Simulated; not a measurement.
Coordination and 43Ca quadrupole coupling in CaP

Cell: a Materials Project structure (computed, not necessarily an observed phase), taken as it stands.

```cif
data_CaP
_symmetry_space_group_name_H-M 'P-62m'
_symmetry_Int_Tables_number 189
_cell_length_a 7.6536
_cell_length_b 7.6536
_cell_length_c 5.7215
_cell_angle_alpha 90.000
_cell_angle_beta 90.000
_cell_angle_gamma 120.000
loop_
_atom_site_label
_atom_site_type_symbol
_atom_site_symmetry_multiplicity
_atom_site_Wyckoff_symbol
_atom_site_fract_x
_atom_site_fract_y
_atom_site_fract_z
Ca1 Ca 3 g 0.0000 0.6426 0.5000
Ca4 Ca 3 f 0.0000 0.3082 0.0000
P7 P 4 h 0.6667 0.3333 0.2004
P11 P 2 e 0.0000 0.0000 0.6953
```

One atom of each set is listed.

Method: Kohn–Sham DFT, r2SCAN, plane waves and PAW, scalar-relativistic, 500 eV cutoff, Γ-centred 5×5×6 k-points, Fermi–Dirac smearing 0.05 eV.

Q(43Ca) = -40.80 mb.

(1) Rank these Ca sites by |C_Q|, smallest first.
A. Ca4: 6 P at 2.89–2.93 Å
B. Ca1: 6 P at 2.95–3.00 Å

## Answers

(1) A (0.983 MHz, η = 0.17), B (1.11 MHz, η = 0.37).

Like point charges on the first shell alone (each adding as 1/d³) would put Ca4 above Ca1: the covalent part of each bond and the atoms beyond the first shell count as well.

With a gap of 0.6 eV on this mesh, small gradients can still move by 0.1 × 10²¹ V/m² or more as the k-mesh gets denser.

Time and hardware: the run behind this (12 atoms in its input) took 40 s on one thread of Intel Xeon 6975P-C (Granite Rapids). Launch command: `dft run input.yaml --threads 1 --pin off --max-ram 2560MiB --backend cpu --events-out ev --progress --plain --runs-dir out`. The host was shared, so the time is rough. The program was a development build.
